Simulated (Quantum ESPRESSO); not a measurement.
# TaNbCN under changes of volume

One of the cells (11.259 Å³/atom); the others are scaled copies at fixed shape and fractional positions:

```
Ta Nb N C
1.0
     1.58245    0.91363    5.19178
    -1.58245    0.91363    5.19178
     0.00000   -1.82726    5.19178
Ta Nb N C
1 1 1 1
Direct
  0.25590 0.25590 0.25590
  0.74245 0.74245 0.74245
  0.50393 0.50393 0.50393
  0.99772 0.99772 0.99772
```

The cell comes from a database or a generator and needn't be the stable form of this composition.

| Property | Result |
| --- | --- |
| Program | Quantum ESPRESSO 7.5 |
| Functional | r2SCAN |
| Potentials or basis | SG15 PBE 1.2 |
| Cutoff | 1197 eV |
| Density cutoff | 4789 eV |
| k mesh | 4 × 4 × 4 |
| Occupations | fermi-dirac, width 0.05 eV |
| Spin | no spin polarisation |

```tsv
volume (Å³/atom)	energy over the lowest point (meV/atom)	pressure (GPa)
10.584	?	?
10.809	0.00	2.5
11.034	1.09	-4.2
11.259	11.15	-10.2
11.484	29.26	-15.6
11.710	54.58	-20.5
11.935	86.37	-24.8
```

Q: What does the run at 10.584 Å³/atom give?

A: Energy over the lowest point 8.90 meV/atom; pressure 10.0 GPa.

Worked out: A Birch-Murnaghan fit of order 3 (a polynomial in V^(-2/3)) to the other rows has its minimum at 10.89 Å³/atom with B0 = V·E''(V) = 330 GPa and B' = 4.3 at fixed shape and positions, which overstates the stiffness. It gives 8.86 meV/atom at 10.584 Å³/atom, against the run's 8.90, and -dE/dV = 10.1 GPa, against 10.0.

Energies are extrapolated to zero smearing.

Caveats: all runs use coarse meshes; the potentials were made for another functional, which shifts forces and pressure.

Cost: 7 timed runs behind this (r2SCAN single point; inputs of 4 atoms) took 2 to 2.3 min of wall time each (median 2.1 min), on 4 MPI ranks of AMD EPYC 9R45 (Zen 5). Launch command: `OMP_NUM_THREADS=1 mpirun -n 4 pw.x -nk 2 -in pw.in > pw.out`. The hosts were shared, so the times are rough.
